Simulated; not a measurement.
Rb₂Sb₄S₇: Sb-123 NMR of the central transition

Cell: a computed structure from the Materials Project (it need not be an observed phase), taken as it stands.

```
Rb Sb S
1.0
     7.80225    0.00000    0.00000
     2.14825    9.38953    0.00000
     0.91793    1.78775   11.35991
Rb Sb S
4 8 14
Cartesian
  7.2470 4.6925 10.0865
  6.4826 7.6826 5.0100
  4.3859 3.4947 6.3500
  3.6215 6.4848 1.2734
  10.2181 10.0454 7.4860
  7.6378 4.4206 2.0957
  3.2834 2.9942 10.8239
  4.5024 2.1772 2.6270
  7.5850 8.1831 0.5360
  0.6503 1.1319 3.8739
  3.2306 6.7567 9.2642
  6.3660 9.0001 8.7330
  4.2124 9.7011 9.6005
  3.5336 3.1700 0.5568
  5.4917 4.5889 3.2562
  6.5295 0.9546 5.3487
  9.7024 7.6196 7.3650
  7.3348 8.0073 10.8031
  5.1914 2.1380 9.5787
  1.1660 3.5577 3.9949
  5.6770 9.0392 1.7812
  2.4637 4.4320 8.8309
  8.4047 6.7453 2.5290
  4.3390 10.2227 6.0112
  5.3768 6.5884 8.1037
  6.6560 1.4762 1.7594
```

Sites (sets of like atoms) are named by element and the number of their first atom in this list.

All values are calculated (DFT, PBE, plane waves and PAW, scalar-relativistic, 420 eV cutoff, Γ-centred 4×3×3 k-points, Fermi–Dirac smearing 0.02 eV), not measured.

Sb-123 has I = 7/2 and Q = -692.0 mb (Pyykkö 2018); at 35.2 T its Larmor frequency is ν₀ = 195.5 MHz (from the bare nuclear moment; shielding lowers the observed one by a per cent or two). Only the quadrupole interaction is simulated: positions count from each site's isotropic chemical shift, and shift anisotropy, dipolar and J coupling are left out.

Problem. What does the Sb-123 spectrum (static powder) show for each site?

Solution. 

```csv
site,first shell,C_Q (MHz),η,P_Q (MHz),δ_QIS (ppm),breadth (kHz)
Sb5,4 S at 2.43–2.80 Å,377,0.47,391,-10199,13742
Sb6,3 S at 2.45–2.49 Å; also 1 S at 3.12 Å,401,0.14,402,-10792,12272
Sb7,3 S at 2.43–2.59 Å; also 2 S at 3.02–3.19 Å,394,0.24,398,-10587,12825
Sb8,3 S at 2.43–2.68 Å; also 1 S at 2.84 Å,414,0.35,422,-11889,15242
```

δ_QIS = −(ν_Q²/30ν₀²)[I(I+1) − 3/4](1 + η²/3) × 10⁶ ppm with ν_Q = 3|C_Q|/[2I(2I−1)]; it falls as 1/B₀² in ppm, and the breadth as 1/B₀ in kHz.

At Sb6 V_zz stands upright on the plane through its three neighbours (within 7°).

With ν_Q/ν₀ up to 0.15, terms beyond second order are no longer negligible.

The largest force is 0.3 eV/Å, so the atoms aren't at the calculated equilibrium and relaxing them would move these values. Without spin–orbit coupling (the program notes it for Sb) the gradients can shift by some per cent, and by up to a factor of two, as the program warns. With these PAW files V_zz is typically within 2 to 3 % of all-electron values, but misses above 10 % occur on Sb.

Time and hardware: the run behind this (26 atoms in its input) took 4.6 min on one thread of Arm Neoverse V1. Launch command: `dft run input.yaml --threads 1 --pin off --max-ram 3072MiB --backend cpu --events-out ev --progress --plain --runs-dir out`. The host was shared, and the program was a development build.
